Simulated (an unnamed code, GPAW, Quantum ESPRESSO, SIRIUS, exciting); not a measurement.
One calculation of NbRh, 5 ways

```
CELL_PARAMETERS angstrom
4.51000 0.00000 0.00000
0.00000 2.81300 0.00000
0.00000 0.00000 4.80800
ATOMIC_POSITIONS crystal
Rh 0.75000 0.50000 0.32800
Rh 0.25000 0.50000 0.67200
Nb 0.75000 0.00000 0.81800
Nb 0.25000 0.00000 0.18200
```

Alike in all runs: task single point; functional PBEsol; k mesh 6 × 9 × 6; occupations fermi-dirac, width 0.05 eV; no spin polarisation; no spin-orbit coupling. Pressure is positive in compression and, in plane waves, holds the error of the finite cutoff.

| program and potentials | plane-wave cutoff (eV) | notes | pressure (GPa) | largest force (eV/Å) |
| --- | --- | --- | --- | --- |
| Quantum ESPRESSO, GBRV 1.5 PBEsol | 612 | - | 1.42 | 0.668 |
| exciting, all-electron LAPW+lo, shipped species files, valence relativity iora* | - | - | - | 0.657 |
| SIRIUS, all-electron FP-LAPW, apw+lo standard | - | - | - | 0.656 |
| GPAW, PAW data sets generated for this functional | 600 | - | 1.84 | 0.684 |
| unnamed code, all-electron LAPW, scalar-relativistic | - | - | 1.66 | 0.658 |

Force on atom 1 (Rh), eV/Å:

```
                                                         program and potentials      x      y       z
                                              Quantum ESPRESSO, GBRV 1.5 PBEsol  0.000  0.000  -0.668
exciting, all-electron LAPW+lo, shipped species files, valence relativity iora*  0.000  0.000  -0.657
                                  SIRIUS, all-electron FP-LAPW, apw+lo standard  0.000  0.000  -0.656
                              GPAW, PAW data sets generated for this functional  0.000  0.000  -0.684
                                unnamed, all-electron LAPW, scalar-relativistic  0.000  0.000  -0.658
```

The pressure spans 1.42 (Quantum ESPRESSO, GBRV 1.5 PBEsol) to 1.84 GPa (GPAW, PAW data sets generated for this functional), with all-electron results at 1.66. The atoms of the given cell lie far from their minimum at this level.

The functional is the same throughout but for its coding, so the spread measures potentials, basis and numerics; runs on potential files found faulty are left out.

Wall times with 4 atoms in the input: PBEsol single point in the unnamed code, 61 s on 2 threads. The times give a sense of scale. The hosts were shared with other jobs. The unnamed code was a development build. Quantum ESPRESSO was version 7.5.
